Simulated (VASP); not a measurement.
A run of VASP 6.6.1 is set up as follows.

INCAR

```
SYSTEM = NiH
ALGO = Fast
EDIFF = 1E-7
ENCUT = 520
GGA = PS
ISIF = 2
ISMEAR = -1
LASPH = .TRUE.
LCHARG = .TRUE.
LELF = .TRUE.
LREAL = .FALSE.
LVHAR = .TRUE.
LWAVE = .FALSE.
NBANDS = 12
NELM = 100
PREC = Accurate
SIGMA = 0.05
```

File KPOINTS:

```
k-points
0
G
  15 15 15
  0 0 0
```

Contents of POSCAR:

```
NiH
1.0
    0.0000000000      1.8386712457      1.8386712457
    1.8386712457      0.0000000000      1.8386712457
    1.8386712457      1.8386712457      0.0000000000
Ni H
1 1
Direct
    0.0000000000      0.0000000000      0.0000000000
    0.5000000000      0.5000000000      0.5000000000
```

Potentials or basis: VASP PAW PBE potentials, release 64 (Ni, H).

Launch:

```bash
$ cat potpaw_PBE.64/Ni/POTCAR potpaw_PBE.64/H/POTCAR > POTCAR
$ mpirun -np 1 vasp_std > vasp.out
```

(1) What does it give for the band gap on the k mesh?

(2) What does it give for the pressure?

Answers

(1) none (metal or under the smearing width).

(2) -1.1 GPa.

Caveat: the PAW data sets were made with another functional, which shifts forces and pressure a little.

Cost: the PBEsol single point behind this (2 atoms in its input) took 15 s of wall time on one MPI rank of Intel Xeon Platinum 8488C (Sapphire Rapids). The host was shared with other jobs, which can slow a run.
